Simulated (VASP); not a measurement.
# TePd: single point with PBE

The system is TePd.

```
Te Pd
1.0
     4.21416    0.00000    0.00000
    -2.10708    3.64957    0.00000
     0.00000    0.00000    5.73749
Te Pd
2 2
Cartesian
  0.0000 2.4330 1.4344
  2.1071 1.2165 4.3031
  0.0000 0.0000 0.0000
  0.0000 0.0000 2.8687
```

| Item | Value |
| --- | --- |
| Program | VASP 6.6.1 |
| Task | single point |
| Functional | PBE |
| Potentials or basis | VASP PAW PBE potentials, release 64 (Te, Pd) |
| Cutoff | 520 eV |
| k mesh | 6 × 6 × 4 |
| Occupations | fermi-dirac, width 0.02 eV |
| Spin | no spin polarisation |

```json
{
  "Pressure": "-0.2 GPa",
  "Band gap on the k mesh": "none (metal or under the smearing width)"
}
```

Levels at points of the mesh, in eV from the Fermi level:
| k point | band 12 | band 13 | band 14 | band 15 | band 16 | band 17 | band 18 | band 19 | band 20 | band 21 |
| --- | --- | --- | --- | --- | --- | --- | --- | --- | --- | --- |
| (0.00, 0.00, 0.00) | -1.98 | -0.97 | -0.97 | -0.20 | 0.53 | 1.74 | 1.74 | 2.51 | 3.13 | 5.29 |
| (0.50, 0.00, 0.00) | -2.59 | -2.13 | -1.98 | -1.97 | -1.50 | 0.87 | 2.17 | 3.98 | 4.08 | 4.89 |
| (0.00, 0.00, 0.50) | -2.85 | -1.72 | -1.72 | 0.87 | 0.87 | 0.87 | 0.87 | 4.46 | 4.46 | 5.90 |
| (0.50, 0.00, 0.50) | -2.58 | -2.41 | -2.41 | -0.33 | -0.33 | 0.46 | 0.46 | 3.43 | 3.43 | 6.56 |

Run time: 20 s on 1 thread of Intel(R) Xeon(R) 6975P-C (Granite Rapids) (shared host), peak memory 0.22 GiB.

Spin-orbit coupling is left out, which matters for the levels of Te.
